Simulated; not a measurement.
## Sensitivity of the gradients in Na3YCl6 to the input

Cell: a refined structure from the COD whose atoms were relaxed with PBE, the cell held.

Space group P2_1/c (No. 14); a = 6.8558, b = 7.2550, c = 12.1574 Å, β = 123.45°.

```csv
site,Wyckoff,site symmetry,x,y,z
Na1,4e,1,0.2876,0.5791,0.7600
Na5,2b,-1,0.5000,0.0000,0.0000
Y,2c,-1,0.0000,0.5000,0.0000
Cl9,4e,1,0.9036,0.4333,0.7603
Cl13,4e,1,0.2505,0.1942,0.0806
Cl17,4e,1,0.3811,0.6801,0.0658
```

One atom of each set is listed.

Reference run. Level of theory: DFT, PBE, plane waves and PAW, scalar-relativistic, 420 eV cutoff, Γ-centred 5×4×3 k-points, Fermi–Dirac smearing 0.02 eV.

Problem. The input is changed as follows: `hamiltonian.xc`: pbe → pbesol; `hamiltonian.dispersion`: not typed → d3bjatm; `scf.mixing.preconditioner`: not typed → kerker. What happens to V_zz (10²¹ V/m²) and η?

Solution. 

| site | V_zz reference | η reference | V_zz changed | η changed |
| --- | --- | --- | --- | --- |
| Na1 | -0.53 | 0.65 | -0.49 | 0.66 |
| Na5 | 0.35 | 0.51 | 0.32 | 0.49 |
| Y | 1.34 | 0.95 | 1.31 | 0.97 |
| Cl9 | -3.49 | 0.93 | -3.47 | 0.92 |
| Cl13 | 4.23 | 0.35 | 4.18 | 0.35 |
| Cl17 | 3.19 | 0.31 | 3.10 | 0.29 |

The largest change of V_zz is on Cl17, from 3.19 to 3.10. In per cent, |V_zz| changes by -8 on Na, -2 on Y, -3 to -1 on Cl (all sites that start above 0.5). The dispersion term itself leaves the density as it is.

On the reference run: Without spin–orbit coupling (the program notes it for Y) the gradients can shift by some per cent, and by up to a factor of two, as the program warns.

Of two timed runs behind this (inputs of 20 atoms), the shorter took 31 s of wall time and the longer 4.2 min, on 1 to 4 threads of Arm Neoverse V1 or Arm Neoverse V2. Launch command of the longer: `dft run input.yaml --threads 1 --pin off --max-ram 3072MiB --backend cpu --events-out ev --progress --plain --runs-dir out`. The hosts were shared, so the times are rough. The program was a development build.
